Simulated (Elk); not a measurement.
**InP under changes of volume**

One of the cells (25.670 Å³/atom); the others are scaled copies at fixed shape and fractional positions:

```
CELL_PARAMETERS angstrom
0.00000 2.94991 2.94991
2.94991 0.00000 2.94991
2.94991 2.94991 0.00000
ATOMIC_POSITIONS crystal
In 0.00000 0.00000 0.00000
P 0.75000 0.75000 0.75000
```

```yaml
Program: Elk 11.2.3 (patched build)
Functional: PBE
Potentials_or_basis: APW+lo converged
rgkmax: 10
k_mesh: 8 × 8 × 8
Occupations: fermi-dirac, width 0.05 eV
Spin: no spin polarisation
```

```tsv
volume (Å³/atom)	energy over the lowest point (meV/atom)	gap on the mesh (eV)
23.657	?	?
24.160	43.82	0.93
24.663	25.59	0.82
25.670	4.32	0.60
26.173	0.27	0.50
26.677	0.00	0.39
```

Problem. What does the run at 23.657 Å³/atom give?

Solution. Energy over the lowest point 67.87 meV/atom; gap on the mesh 1.05 eV.

Worked out: A Birch-Murnaghan fit of order 3 (a polynomial in V^(-2/3)) to the other rows has its minimum at 26.46 Å³/atom with B0 = V·E''(V) = 59 GPa and B' = 4.7. It gives 67.92 meV/atom at 23.657 Å³/atom, against the run's 67.87. A straight line through the other rows of the gap, of slope -5.43 eV per unit of ln V (its deformation potential), extrapolates to 1.05 eV, against the run's 1.05.

Energies are extrapolated to zero smearing.

Caveats: spin-orbit coupling is left out, which moves the levels of the heavy elements; some core charge leaks from the spheres.

Timing: 6 timed runs behind this (PBE equation of state; inputs of 2 atoms) needed 52 to 63 s of wall time each (median 57 s), on 4 threads of Intel Xeon Platinum 8488C (Sapphire Rapids). Launch command: `OMP_NUM_THREADS=4 elk`. The hosts were shared, so the times are rough.
